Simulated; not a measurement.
**Levels of theory for Ag₂PdO₂ (Immm)**

All numbers come from a PAW code. Calculated for a static, non-magnetic cell.

Ag₂PdO₂ (started from an entry of an open crystallographic database), relaxed with r2SCAN+rVV10. It is orthorhombic, Immm (No. 71); conventional cell a = 2.990 Å, b = 4.545 Å, c = 9.824 Å, 13.35 Å³ an atom. Around Ag lie 4 O at 2.27–2.60 Å; around Pd lie 4 O at 2.04 Å; around O lie 2 Pd at 2.04 Å and 4 Ag at 2.27–2.60 Å.

```
Ag Pd O
1.0
    -1.49523    2.27272    4.91221
     1.49523   -2.27272    4.91221
     1.49523    2.27272   -4.91221
Ag Pd O
2 1 2
Direct
  0.35774 0.35774 0.00000
  0.64226 0.64226 0.00000
  0.00000 0.00000 0.00000
  0.85866 0.35866 0.50000
  0.14134 0.64134 0.50000
```

On this one geometry the levels give:
```
  level    k mesh             gap (eV)      kind  edges  least direct gap (eV)
    LDA  10×10×10  none (overlap 0.04)         –      –                      –
    PBE  10×10×10                 0.02  indirect  W → Γ                   0.81
PBE+SOC  10×10×10                 0.01  indirect  W → Γ                   0.83
 r2SCAN  10×10×10                 0.30  indirect  W → Γ                   1.16
  HSE06     6×6×6                 1.16  indirect  W → Γ                   2.28
   PBE0     6×6×6                 1.87  indirect  W → Γ                   3.02
```
LDA, PBE, PBE+SOC, r2SCAN, HSE06: smearing of 0.02 eV; the others have fixed occupations.
Wave cutoffs: 420 eV, 500 eV (r2SCAN).

HSE06 gives an indirect gap of 1.16 eV, from W to Γ; the least direct gap is 2.28 eV at Γ. Spin-orbit coupling changes the PBE gap by 0.00 eV, to 0.01 eV.

The levels disagree on the kind of gap: indirect with PBE, PBE+SOC, r2SCAN, HSE06, PBE0; no gap with LDA.

Only the levels marked +SOC include spin-orbit coupling.

Gaps or overlaps of about a tenth of an eV are at the limit of these meshes: between the points read a gap can be smaller or closed.

Time and hardware: 8 timed runs behind this (inputs of 5 atoms) took 9.4 s to 2.1 min of wall time each (median 67 s), on 2 threads of AMD EPYC 7R13 (Zen 3), plus one NVIDIA H100 GPU for 3 of the runs. Of these: LDA single point, 9.4 s on 2 threads; PBE band structure, 11 s on 2 threads; r2SCAN single point, 21 s on 2 threads; r2SCAN+rVV10 relaxation, 1.9 min on 2 threads; PBE0 single point, 2 min on one NVIDIA H100 GPU, with 2 threads; HSE06 single point, 2.1 min on one NVIDIA H100 GPU, with 2 threads. Each time covers all that its run computed. The hosts were shared, so the times are rough. The program was a development build.
